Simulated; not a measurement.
# Al2O3 (P-6m2): a series of runs, part 2 of 2

Earlier steps stand in the parts before.

### 4 Relaxation of cell and atoms, PBE, target pressure 20 GPa, at which the enthalpy is minimised

Input file input.yaml:

```yaml
crystal:
  lattice:
    - [2.8843249483, 0.0, 0.0]
    - [-1.4421624742, 2.497898678, 0.0]
    - [0.0, 0.0, 9.33675446]
  atoms:
    - { symbol: Al, position: [0.0, 0.0, 0.85000767] }
    - { symbol: Al, position: [0.0, 0.0, 0.14999233] }
    - { symbol: O, position: [0.3333333333, 0.6666666667, 0.77768308] }
    - { symbol: O, position: [0.6666666667, 0.3333333333, 0.0] }
    - { symbol: O, position: [0.3333333333, 0.6666666667, 0.22231692] }
hamiltonian:
  xc: pbe
  pseudopotentials: { kind: paw }
kpoints:
  mp_grid: { grid: [8, 8, 3] }
scf:
  occupations: { method: fermi_dirac, width: 0.05 }
output:
  forces: true
  stress: true
  eigenvalues: true
  write_density: true
  write_potential: true
  elf: true
  volumetric_format: npy
relax:
  f_tol: 0.01
  max_steps: 40
  cell: { stress_tol: 0.05, p_target: 20.0 }
```

Potentials or basis: built-in PAW.

The run is started by

```sh
$ dft run input.yaml --threads 2 --pin off --max-ram 5632MiB --backend cpu --events-out ev --progress --plain --runs-dir out
```

Log:

```text
Warning: RAYON_NUM_THREADS=2 ignored (pool sized by the plan → 2); use --threads N
Engine: dft, aarch64-unknown-linux-gnu
Pseudopotentials: kind: paw
Pseudopotential: Al, paw, valence charge 3, recommended cutoff 420 eV (normal), Al.paw
Pseudopotential: O, paw, valence charge 6, recommended cutoff 420 eV (normal), O.paw
Functional definition: PBE
  parameter kappa = 0.804
  parameter beta = 0.06672455060314922
  exchange = pbe_x(kappa = kappa, mu = beta*pi^2/3)
  correlation = pbe_c(beta = beta)
Crystal: 5 atoms, lattice volume = 67.269 Å³
Basis set: ecut = 420 eV, 1315 PW (Γ), exchange–correlation on 40×40×128 points (8 copies of the dense FFT grid, shifted against one another)
[... 213 lines left out ...]
  P = ⅓ Tr σ = 19.9706 GPa (199.706 kbar)
--- Band table (eV; the first three rows and the last of 20) ---
  k-point 0: bands = ["-12.6597", "-11.0930", "-10.2105", "1.5056", "3.6972", "5.1311", "5.1311", "5.6673", "5.6673", "6.0452", "6.0452", "7.2654", "12.0493", "14.9112", "16.4578", "20.6260", "21.5212"]
  k-point 1: bands = ["-12.6062", "-11.3023", "-10.0304", "1.0875", "4.7342", "5.1745", "5.1745", "5.5702", "5.5702", "6.0995", "6.0995", "6.4090", "12.5075", "14.8809", "16.0304", "20.7741", "22.1874"]
  k-point 2: bands = ["-12.4476", "-10.9341", "-10.1241", "1.5858", "3.4235", "4.6747", "4.9281", "5.0430", "5.3100", "5.5480", "5.9808", "7.3288", "12.9586", "15.5576", "17.0287", "19.8410", "20.6634"]
  k-point 19: bands = ["-10.3479", "-9.9304", "-9.7173", "0.7452", "1.1030", "2.2731", "2.7750", "2.9022", "4.0906", "4.8265", "5.3505", "7.1081", "16.7098", "16.8534", "17.8146", "18.7860", "19.9618"]
--- Relaxed structure (12 steps of the walk, 12 accepted, 2 SCFs on fresh bases) ---
  F+E_penalty+E_count = -2783.35810212 eV   max|allowed force component| = 2.517e-4 eV/Å   (the final SCF, on the basis selected at the relaxed cell)
  cell:  # Å, volume = 45.0916 Å³
    - [2.8006122710367696, 2.8029669222656922e-11, 0.0]
    - [-1.4003061355426591, 2.425401372854257, 0.0]
    - [0.0, 0.0, 6.638333684488432]
  atoms:
    - { symbol: Al, position: [-1.4802973661453342e-17, -2.368475786026405e-17, 0.7956245474600738] }
    - { symbol: Al, position: [-1.4802973661453342e-17, -2.368475786026405e-17, 0.20437545253992626] }
    - { symbol: O, position: [0.3333333333333333, 0.6666666666666666, 0.6921051504385812] }
    - { symbol: O, position: [0.6666666666666667, 0.33333333333333326, 8.918166071905758e-19] }
    - { symbol: O, position: [0.3333333333333333, 0.6666666666666666, 0.3078948495614189] }
```

Wall time 22 s (2 threads of Arm Neoverse V1, shared host); peak memory 0.33 GiB.

Results:

- Free energy: -2783.3581 eV
- Relaxed volume: 9.02 Å³/atom
- Relaxed cell: a = 2.801 Å, b = 2.801 Å, c = 6.638 Å, α = 90.00°, β = 90.00°, γ = 120.00°
- Space group after relaxing (to 0.05 Å): P-6m2 (No. 187)
- Energy change on relaxing (the enthalpy is what falls): +88.6 meV/atom
- Ionic steps: 14
- Pressure after relaxing: 20.0 GPa
- Band gap on the k mesh: 4.72 eV, indirect (least direct gap 4.78 eV)

The path:
| step | energy change (eV) | largest force (eV/Å) | volume (Å³) |
| --- | --- | --- | --- |
| 1 | 0.0000 | 0.0420 | 67.27 |
| 2 | 0.0621 | 0.3888 | 61.55 |
| 3 | 0.2157 | 0.5415 | 56.93 |
| 4 | 0.2461 | 0.6497 | 53.70 |
| 5 | 0.2396 | 0.5760 | 50.68 |
| 6 | 0.2808 | 0.5739 | 47.80 |
| 7 | 0.4351 | 0.1085 | 45.04 |
| 8 | 0.4000 | 0.0550 | 45.32 |
| 9 | 0.4065 | 0.0071 | 45.26 |
| 10 | 0.4071 | 0.0002 | 45.25 |
| 11 | 0.4232 | 0.0011 | 45.25 |
| 12 | 0.4437 | 0.0006 | 45.08 |
| 13 | 0.4424 | 0.0002 | 45.09 |
| 14 | 0.4431 | 0.0003 | 45.09 |

Final structure:
```xyz
5
Lattice="2.8006 0.0000 0.0000 -1.4003 2.4254 0.0000 0.0000 0.0000 6.6383" Properties=species:S:1:pos:R:3 pbc="T T T"
Al    0.0000    0.0000    5.2816
Al    0.0000    0.0000    1.3567
O     0.0000    1.6169    4.5944
O     1.4003    0.8085    0.0000
O     0.0000    1.6169    2.0439
```

Caveat: the volume moved by over 15 %; odd divisions of the mesh miss points on the zone boundary, where band edges often lie, so the gap on the mesh can be too wide; the plane-wave basis is chosen anew once the cell has moved, so the energies of steps on either side of that aren't comparable; the pressure holds a Pulay correction of +0.8 GPa for the finite cutoff. PBE gaps usually lie below the measured ones, often by a third to a half.

### 5 Relaxation of cell and atoms, PBE, target pressure 30 GPa, at which the enthalpy is minimised

input.yaml, as its differences from that of step 4:

```diff
@@ -29,2 +29,2 @@
   max_steps: 40
-  cell: { stress_tol: 0.05, p_target: 20.0 }
+  cell: { stress_tol: 0.05, p_target: 30.0 }
```

The run is started by

```sh
$ dft run input.yaml --threads 2 --pin off --max-ram 5632MiB --backend cpu --events-out ev --progress --plain --runs-dir out
```

It took 25 s on 2 threads of Arm Neoverse V1, shared host; peak memory 0.33 GiB.

It converged, with:

```
Free energy                                            : -2783.0482 eV
Relaxed volume                                         : 8.62 Å³/atom
Relaxed cell                                           : a = 2.769 Å, b = 2.769 Å, c = 6.488 Å, α = 90.00°, β = 90.00°, γ = 120.00°
Space group after relaxing (to 0.05 Å)                 : P-6m2 (No. 187)
Energy change on relaxing (the enthalpy is what falls) : +150.6 meV/atom
Ionic steps                                            : 15
Pressure after relaxing                                : 30.0 GPa
Band gap on the k mesh                                 : 4.86 eV, indirect (least direct gap 4.92 eV)
```

Step by step:
```tsv
step	energy change (eV)	largest force (eV/Å)	volume (Å³)
1	0.0000	0.0420	67.27
2	0.1167	0.5285	60.88
3	0.4076	0.7773	55.68
4	0.5049	0.9447	52.26
5	0.4808	0.8971	49.37
6	0.5236	0.9166	46.60
7	0.6248	0.4721	43.86
8	0.6605	0.1783	43.52
9	0.7057	0.1681	43.26
10	0.7145	0.0030	43.20
11	0.7104	0.0014	43.23
12	0.7112	0.0001	43.22
13	0.7276	0.0011	43.22
14	0.7521	0.0007	43.09
15	0.7530	0.0009	43.09
```

Final structure:
```xyz
5
Lattice="2.7691 0.0000 0.0000 -1.3845 2.3981 0.0000 0.0000 0.0000 6.4884" Properties=species:S:1:pos:R:3 pbc="T T T"
Al    0.0000    0.0000    5.1491
Al    0.0000    0.0000    1.3394
O     0.0000    1.5987    4.4600
O     1.3845    0.7994    0.0000
O     0.0000    1.5987    2.0284
```

Levels at points of the mesh, in eV from the valence-band top:
| k point | band 8 | band 9 | band 10 | band 11 | band 12 | band 13 | band 14 | band 15 | band 16 | band 17 |
| --- | --- | --- | --- | --- | --- | --- | --- | --- | --- | --- |
| (0.00, 0.00, 0.00) | -1.74 | -1.74 | -1.47 | -1.47 | -0.06 | 4.86 | 7.65 | 9.49 | 13.60 | 14.46 |
| (0.00, -0.50, 0.00) | -3.13 | -2.50 | -2.18 | -2.05 | -0.89 | 7.52 | 8.49 | 9.50 | 11.71 | 12.13 |

Caveat: the volume moved by over 15 %; odd divisions of the mesh miss points on the zone boundary, where band edges often lie, so the gap on the mesh can be too wide; the plane-wave basis is chosen anew once the cell has moved, so the energies of steps on either side of that aren't comparable; the pressure holds a Pulay correction of +0.8 GPa for the finite cutoff.

### 6 Single point, PBE

input.yaml, as its differences from that of step 5:

```diff
@@ -22,9 +22 @@
   eigenvalues: true
-  write_density: true
-  write_potential: true
-  elf: true
-  volumetric_format: npy
-relax:
-  f_tol: 0.01
-  max_steps: 40
-  cell: { stress_tol: 0.05, p_target: 30.0 }
```

Potentials or basis: built-in PAW.

The run is started by

```sh
$ dft run input.yaml --threads 2 --pin off --max-ram 5632MiB --backend cpu --events-out ev --progress --plain --runs-dir out
```

Run time: 1.4 s. Hardware: 2 threads of Arm Neoverse V1, shared host; peak memory 0.31 GiB.

It converged, with:

```
Free energy            : -2783.8012 eV
Pressure               : 0.1 GPa
Largest force          : 0.042 eV/Å
Band gap on the k mesh : 4.80 eV, indirect (least direct gap 5.03 eV)
```

Forces in eV/Å, atoms in the order of the input:
```
Al   0.000  0.000  0.041
Al   0.000  0.000 -0.041
O    0.000  0.000 -0.042
O    0.000  0.000  0.000
O    0.000  0.000  0.042
```

Levels at points of the mesh, in eV from the valence-band top:
| k point | band 10 | band 11 | band 12 | band 13 | band 14 | band 15 |
| --- | --- | --- | --- | --- | --- | --- |
| (0.00, 0.00, 0.00) | -0.50 | -0.50 | -0.23 | 4.80 | 7.40 | 7.80 |
| (0.00, -0.50, 0.00) | -0.98 | -0.81 | -0.58 | 7.82 | 8.89 | 9.06 |

Caveat: odd divisions of the mesh miss points on the zone boundary, where band edges often lie, so the gap on the mesh can be too wide; the pressure holds a Pulay correction of +0.5 GPa for the finite cutoff. A k mesh can miss the band edges.

### 7 Summary

```csv
task,cell,target pressure (GPa),gap on the mesh (eV),pressure (GPa)
relaxation of cell and atoms,relaxed to 5 GPa,5,4.55,5.0
relaxation of cell and atoms,relaxed to 10 GPa,10,4.59,10.0
relaxation of cell and atoms,relaxed to 20 GPa,20,4.72,20.0
relaxation of cell and atoms,relaxed to 30 GPa,30,4.86,30.0
single point,as given,-,4.80,0.1
```

Alike in all rows: level PBE; potentials or basis built-in PAW; no spin polarisation; k mesh 8 × 8 × 3; cutoff (eV) 420; smearing fermi-dirac 0.05 eV.

Caveats: odd divisions of the mesh miss points on the zone boundary, where band edges often lie, so the gap on the mesh can be too wide; the volume moved by over 15 % (some runs); the plane-wave basis is chosen anew once the cell has moved, so the energies of steps on either side of that aren't comparable (some runs).

Absolute energies hang on the potentials; compare differences alone.
